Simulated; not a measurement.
## MnPt under changes of volume

One of the cells (14.656 Å³/atom); the others are scaled copies at fixed shape and fractional positions:

```
Pt Mn
1.0
     2.83000    0.00000    0.00000
     0.00000    2.83000    0.00000
     0.00000    0.00000    3.66000
Pt Mn
1 1
Direct
  0.50000 0.50000 0.50000
  0.00000 0.00000 0.00000
```

* Program: an electronic-structure code
* Functional: PBE
* Potentials or basis: all-electron LAPW, scalar-relativistic
* Cutoff: 286 eV (chosen from the basis error)
* Basis error allowed: 0.0005 eV/atom
* k mesh: 9 × 9 × 7
* Occupations: fermi-dirac, width 0.05 eV
* Spin: collinear spin, ferromagnetic start
* Starting moments: [0.0, 4.0] μB

| volume (Å³/atom) | energy over the lowest point (meV/atom) | pressure (GPa) | moment (μB per cell) |
| --- | --- | --- | --- |
| 13.777 | ? | ? | ? |
| 14.070 | 34.17 | 11.9 | 4.02 |
| 14.363 | 16.23 | 7.9 | 4.08 |
| 14.656 | 5.13 | 4.3 | 4.16 |
| 14.949 | 0.00 | 1.1 | 4.22 |
| 15.243 | 0.48 | -1.8 | 4.27 |
| 15.536 | 6.05 | -4.6 | 4.32 |

Task: What does the run at 13.777 Å³/atom give?

Result: Energy over the lowest point 60.39 meV/atom; pressure 16.5 GPa; moment 3.95 μB per cell.

Worked out: A Birch-Murnaghan fit of order 3 (a polynomial in V^(-2/3)) to the other rows has its minimum at 15.07 Å³/atom with B0 = V·E''(V) = 150 GPa and B' = 3.8 at fixed shape and positions, which overstates the stiffness. It gives 59.44 meV/atom at 13.777 Å³/atom, against the run's 60.39, and -dE/dV = 16.0 GPa, against 16.5. A parabola through the other rows of the moment, of slope 0.28 μB per Å³/atom there, extrapolates to 3.94 μB, against the run's 3.95.

Energies are extrapolated to zero smearing.

Time and hardware: 7 timed runs behind this (PBE single point; inputs of 2 atoms) needed 67 to 88 s of wall time each (median 83 s), on 2 threads of Intel Xeon at 2.5 GHz (Skylake/Cascade Lake). Launch command: `dft run input.yaml --threads 2 --pin off --max-ram 6144MiB --backend cpu --events-out ev --progress --plain --runs-dir out`. The hosts were shared with other jobs. The program was a development build.
